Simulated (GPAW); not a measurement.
**TaN: relaxation of cell and atoms with BLYP**

TaN:

```
Ta N
1.0
     0.00000    2.21132    2.21132
     2.21132    0.00000    2.21132
     2.21132    2.21132    0.00000
Ta N
1 1
Direct
  0.50000 0.50000 0.50000
  0.00000 0.00000 0.00000
```

The cell comes from a database or a generator and needn't be the stable form of this composition.

```yaml
Program: GPAW 26.7.0
Task: relaxation of cell and atoms
Functional: BLYP
Potentials_or_basis: PAW data sets generated in the run's folder for this functional
Cutoff: 800 eV
Basis: pw
k_mesh: 10 × 10 × 10
Occupations: fermi-dirac, width 0.05 eV
Spin: no spin polarisation
Eigensolver: davidson
Maxiter: 150
Optimizer: BFGS
Fmax: 0.02 eV/Å
Max_steps: 100
Convergence: density=1e-05 forces=0.0001
```

- Relaxed volume: 11.07 Å³/atom
- Relaxed cell: a = 3.152 Å, b = 3.152 Å, c = 3.152 Å, α = 60.00°, β = 60.00°, γ = 60.00°
- Space group after relaxing (to 0.05 Å): Fm-3m (No. 225)
- Energy gained by relaxing: 7.0 meV/atom
- Ionic steps: 3
- Pressure after relaxing: 0.1 GPa
- Band gap on the k mesh: none (metal or under the smearing width)

Step by step:
```csv
step,energy change (eV),largest force (eV/Å),pressure (GPa),volume (Å³)
1,0.0000,0.0000,7.60,21.63
2,-0.0096,0.0000,4.00,21.87
3,-0.0140,0.0000,0.11,22.14
```

Final structure:
```
Ta N
1.0
     0.00000    2.22872    2.22872
     2.22872    0.00000    2.22872
     2.22872    2.22872    0.00000
Ta N
1 1
Direct
  0.50000 0.50000 0.50000
  0.00000 0.00000 0.00000
```

Levels at points of the mesh, in eV from the Fermi level:
```csv
k point,band 7,band 8,band 9,band 10,band 11,band 12
"(0.00, 0.00, 0.00)",-3.76,-3.76,-1.99,-1.99,-1.99,0.01
"(0.50, 0.50, 0.00)",-5.05,-4.54,-4.54,1.89,3.14,3.14
"(0.50, 0.50, 0.50)",-7.27,-7.27,1.66,1.66,1.79,4.05
```

Wall time 65 s on 1 thread of Arm Neoverse V1 (shared host), peak memory 0.21 GiB.

Caveat: the real-space grid changes only in steps as the cell moves. The run has no spin-orbit coupling, so splittings on Ta are missing.
